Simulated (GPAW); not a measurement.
Crystal: HgS.

```xyz
2
Lattice="0.0000 2.9259 2.9259 2.9259 0.0000 2.9259 2.9259 2.9259 0.0000" Properties=species:S:1:pos:R:3 pbc="T T T"
Hg    0.0000    0.0000    0.0000
S     4.3888    4.3888    4.3888
```

Measurements of this composition are mostly on another form, of space group No. 152.

Program: GPAW 26.7.0. Alike in all runs: cell as given; cutoff (eV) 600.

Question: Order these runs on this cell by their pressure, lowest first.
A. level PBE; potentials or basis GPAW PAW data sets (gpaw-data 1.2.1), pw; spin off; k mesh 8 × 8 × 8; smearing gaussian 0.011 eV
B. level BLYP; potentials or basis PAW data sets generated in the run's folder for this functional, pw; spin off; k mesh 8 × 8 × 8; smearing fermi-dirac 0.05 eV; band path GXWKGLUWLK,UX; band points 80
C. level PBEsol; potentials or basis PAW data sets generated in the run's folder for this functional, pw; spin SOC, no magnetisation; k mesh 6 × 6 × 6; smearing fermi-dirac 0.05 eV; band path GXWKGLUWLK,UX; band points 100; spin axis theta (degrees) 90; spin axis phi (degrees) 45; soc after scf second variation
D. level LDA; potentials or basis the program's PAW data sets (release 1.2.1) made for this functional, pw; spin off; k mesh 8 × 8 × 8; smearing fermi-dirac 0.05 eV; band path GXWKGLUWLK,UX; band points 100
E. level RPBE; potentials or basis the program's PAW data sets (release 1.2.1) made for this functional, pw; spin off; k mesh 8 × 8 × 8; smearing fermi-dirac 0.05 eV; band path GXWKGLUWLK,UX; band points 80

Answer: D (-0.9 GPa), C (1.4 GPa), A (4.8 GPa), E (7.1 GPa), B (8.7 GPa).

Caveats: spin-orbit coupling was added after a scalar SCF, so levels and gaps hold it while energy, forces, pressure and moments don't (some runs).

Wall times with 2 atoms in the input: PBE single point, 18 s; RPBE band structure, 54 s; LDA band structure, 61 s; PBEsol band structure, 61 s; BLYP band structure, 63 s. They ran on one thread of Arm Neoverse V1. This isn't a like-for-like benchmark. The hosts were shared, so the times are rough.
